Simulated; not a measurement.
Crystal: CuO (Tenorite).

```xyz
4
Lattice="2.3447 -1.7134 0.0000 2.3447 1.7134 0.0000 -0.8606 0.0000 5.0594" Properties=species:S:1:pos:R:3 pbc="T T T"
Cu    0.7420   -0.8457    2.5297
Cu    1.1723    0.8457    0.0000
O     1.6421    0.2841    3.8133
O     2.0724   -0.2841    1.2836
```

| Quantity | Value |
| --- | --- |
| Program | unnamed code |
| Task | single point |
| Functional | PBE |
| Potentials or basis | all-electron LAPW, scalar-relativistic |
| Cutoff | 461 eV (chosen from the basis error) |
| Basis error allowed | 0.001 eV/atom |
| k mesh | 10 × 10 × 5 |
| Occupations | fermi-dirac, width 0.05 eV |
| Spin | no spin polarisation |

On this cell: pressure 5.7 GPa; largest force 0.760 eV/Å; band gap on the k mesh none (metal or under the smearing width).

The same run follows on a disturbed copy (atoms moved at random, drawn with an rms of 0.05 Å):

```
Cu O
1.0
     2.34465   -1.71340    0.00000
     2.34465    1.71340    0.00000
    -0.86055    0.00000    5.05944
Cu O
2 2
Direct
  0.50570 0.99000 0.49524
  0.01154 0.50101 0.99728
  0.40012 0.57752 0.76099
  0.57635 0.41408 0.25814
```

Problem. What does the disturbed cell give?

Solution. The energy (extrapolated to zero smearing) moves by +19.5 meV/atom; pressure 6.5 GPa; largest force 1.579 eV/Å; band gap on the k mesh none (metal or under the smearing width).

Forces in eV/Å, atoms in the order of the input:
```
Cu  -0.212  0.227  0.879
Cu  -1.121  0.521  0.812
O    0.908 -0.749 -1.053
O    0.426  0.001 -0.638
```

Stress tensor (GPa, compression positive):
```
 6.99 -0.01 -2.80
-0.01  6.79  0.73
-2.80  0.73  5.75
```

Caveats: the run has no spin polarisation; semilocal functionals often make such compounds metallic where correlation or magnetic order opens a gap, which also shifts bond lengths.

Of two timed runs behind this (PBE single point; inputs of 4 atoms), the shorter took 87 s of wall time and the longer 3.2 min, on 2 threads of Arm Neoverse V2. Launch command: `dft run input.yaml --threads 2 --pin off --max-ram 6144MiB --backend cpu --events-out ev --progress --plain --runs-dir out`. The hosts were shared with other jobs. The program was a development build.
